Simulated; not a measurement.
## Varying the input for SrAlSi

The reference input for the program (plane-wave DFT with PAW):

```yaml
crystal:
  lattice:
    - [4.2497802178, 0.0, 0.0]
    - [-2.1248901089, 3.6804176291, 0.0]
    - [0.0, 0.0, 4.77949609]
  atoms:
    - { symbol: Sr, position: [0.0, 0.0, 0.0] }
    - { symbol: Al, position: [0.66666667, 0.33333333, 0.5] }
    - { symbol: Si, position: [0.33333333, 0.66666667, 0.5] }
basis:
  ecutwfc: 420
kpoints:
  mp_grid: { grid: [6, 6, 4] }
hamiltonian:
  xc: pbe
scf:
  occupations: { method: gaussian, width: 0.1 }
output:
  forces: true
  stress: true
  eigenvalues: true
```

Command:

```bash
dft run input.yaml --threads 1 --pin off --max-ram 1331MiB --backend cpu --events-out ev --progress --plain --runs-dir out
```

The run converges in 6 SCF iterations on 21 irreducible k-points: pressure 0.31 GPa, no gap.

The inputs are trials, many of them unsound on purpose. Their numbers show the effect of the settings and aren't properties of the material. Each trial's input is given as a difference from the reference's; energies are extrapolated to zero smearing where there is one, and pressure is positive in compression. Charged cells sit in a uniform background, and their pressures hang on that convention.

Problem. Trial 1 (origin moved):

```diff
 crystal:
   atoms:
-    - { symbol: Sr, position: [0.0, 0.0, 0.0] }
-    - { symbol: Al, position: [0.66666667, 0.33333333, 0.5] }
-    - { symbol: Si, position: [0.33333333, 0.66666667, 0.5] }
+    - { symbol: Sr, position: [0.776, 0.616, 0.475] }
+    - { symbol: Al, position: [1.4426666667, 0.9493333333, 0.975] }
+    - { symbol: Si, position: [1.1093333333, 1.2826666667, 0.975] }
 basis:
-  ecutwfc: 420
+  ecutwfc: "36 Ry"
 scf:
+  algorithm: density_mixing
+  max_iter: 73
```

What happens?

Solution. The run converges in 6 SCF iterations on 21 irreducible k-points: energy 0.24 meV per atom below the reference, pressure 0.30 GPa, no gap.

Problem. Trial 2:

```diff
 crystal:
+  symmetry: { time_reversal: false }
 kpoints:
-  mp_grid: { grid: [6, 6, 4] }
+  mp_grid: { grid: [3, 1, 2] }
 output:
+  polarization: {}
```

What does the program give?

Solution. The program refuses the input:

```text
  2. output.polarization with scf.occupations: <smearing|tetrahedron|explicit> — the Berry phase is that of a manifold of filled bands, the same in number at every k-point — a smearing, tetrahedron or explicit fill defines no such manifold; use …
```

Problem. Trial 3:

```diff
+total_charge: -0.5
 basis:
+  ecutrho_ratio: 3
 hamiltonian:
-  xc: pbe
+  xc: pbesol
```

How does this run end?

Solution. The run converges in 7 SCF iterations on 21 irreducible k-points: pressure -6.72 GPa (with the neutralising background of the charged cell), no gap. It warns that the density cutoff lies under the recommended one.

Problem. Trial 4:

```diff
 crystal:
   atoms:
-    - { symbol: Sr, position: [0.0, 0.0, 0.0] }
+    - { symbol: Sr, position: [0.0, 0.0, 0.0], spin: 5.0 }
 basis:
-  ecutwfc: 420
+  ecutwfc: "40 Ry"
 kpoints:
-  mp_grid: { grid: [6, 6, 4] }
+  mp_grid: { grid: [3, 3, 1] }
 scf:
+  lower_state_search: "off"
+  convergence: { dr2_threshold: "1e-2 eV" }
 output:
+  populations: true
+magnetization:
+  spin_polarized: true
+  magnetic_field: 300
```

What happens?

Solution. The run converges in 10 SCF iterations on 3 irreducible k-points: pressure 0.22 GPa, gap on the sampled k-points 0.34 eV (the reference is a metal, so it comes from the sampling or the changed settings), cell moment 1.00 μB (in the typed magnetic field). It warns that the SCF threshold is loose for the forces; that not every printed level is settled; that the state wasn't tested for a lower one; that the SCF threshold is loose for the stress.

Problem. Trial 5:

```diff
 crystal:
+  symmetry: { detect: false }
 basis:
-  ecutwfc: 420
+  ecutwfc: 290
 hamiltonian:
-  xc: pbe
+  xc: pbesol
 scf:
-  occupations: { method: gaussian, width: 0.1 }
+  occupations: { method: tetrahedron }
```

What does the program give?

Solution. The run converges in 8 SCF iterations on 76 irreducible k-points: pressure -1.34 GPa, no gap. It warns that the printed bands weren't solved further after the SCF; that the cutoff lies under the recommended one, 420 eV for these potentials; that forces and stress under tetrahedra may miss the energy's slope.

Problem. Trial 6:

```diff
 kpoints:
-  mp_grid: { grid: [6, 6, 4] }
+  mp_grid: { grid: [5, 1, 5] }
 hamiltonian:
-  xc: pbe
+  xc: lda
 scf:
+  max_iter: 80
+  convergence: { dr2_threshold: "1e-8 eV" }
```

How does this run end?

Solution. The run converges in 7 SCF iterations on 9 irreducible k-points: pressure -0.84 GPa, largest force 0.594 eV/Å, no gap. It warns that the SCF threshold is loose for the stress; that the mesh lowers the symmetry.

Problem. Trial 7:

```diff
 hamiltonian:
-  xc: pbe
+  xc: lda
 scf:
-  occupations: { method: gaussian, width: 0.1 }
+  occupations: { method: tetrahedron_uncorrected }
+  n_extra_bands: 2
```

What does the program give?

Solution. The run converges in 6 SCF iterations on 21 irreducible k-points: pressure -2.87 GPa, no gap. It warns that the printed bands weren't solved further after the SCF.

Problem. Trial 8:

```diff
 basis:
-  ecutwfc: 420
+  ecutwfc: 570
 kpoints:
-  mp_grid: { grid: [6, 6, 4] }
+  mp_grid: { grid: [3, 3, 1], shift: [0.25, 0.25, 0.25] }
 hamiltonian:
-  xc: pbe
+  xc: blyp
+  dispersion: d3bj
 scf:
-  occupations: { method: gaussian, width: 0.1 }
+  occupations: { method: methfessel_paxton, width: "0.01 Ry" }
```

What does the program give?

Solution. The run converges in 7 SCF iterations on 6 irreducible k-points: pressure -2.24 GPa, largest force 0.127 eV/Å, no gap. It warns that the mesh lowers the symmetry. Forces of BLYP on these PAW sets can be off by 10 %.

Problem. Trial 9:

```diff
 hamiltonian:
-  xc: pbe
+  xc: pbesol
 scf:
-  occupations: { method: gaussian, width: 0.1 }
+  occupations: { method: methfessel_paxton, width: 0.32 }
```

What happens?

Solution. The run converges in 8 SCF iterations on 21 irreducible k-points: pressure -1.34 GPa, no gap.

Problem. Trial 10:

```diff
 kpoints:
-  mp_grid: { grid: [6, 6, 4] }
+  mp_grid: { grid: [3, 3, 1], shift: [0.25, 0.25, 0.25] }
 hamiltonian:
+  dispersion: d3bj
 scf:
-  occupations: { method: gaussian, width: 0.1 }
+  occupations: { method: methfessel_paxton, width: 0.0033 }
+  eigensolver: { kind: davidson, full_accuracy: true }
+  max_iter: 77
```

What does the program give?

Solution. The run converges in 6 SCF iterations on 6 irreducible k-points: pressure -1.63 GPa, largest force 0.115 eV/Å, no gap. It warns that the mesh lowers the symmetry.

Wall time of the runs with 3 atoms in the input, where recorded: BLYP+D3(BJ) single point, 4 s; LDA single point (2 runs), 4.5 to 4.9 s each; PBEsol single point (3 runs), 5.1 to 9.8 s each; PBE+D3(BJ) single point, 5.6 s; PBE single point (3 runs), 4.6 to 7.7 s each. They ran on one thread (processor not recorded). Each time covers all that its run computed. The program was a development build.
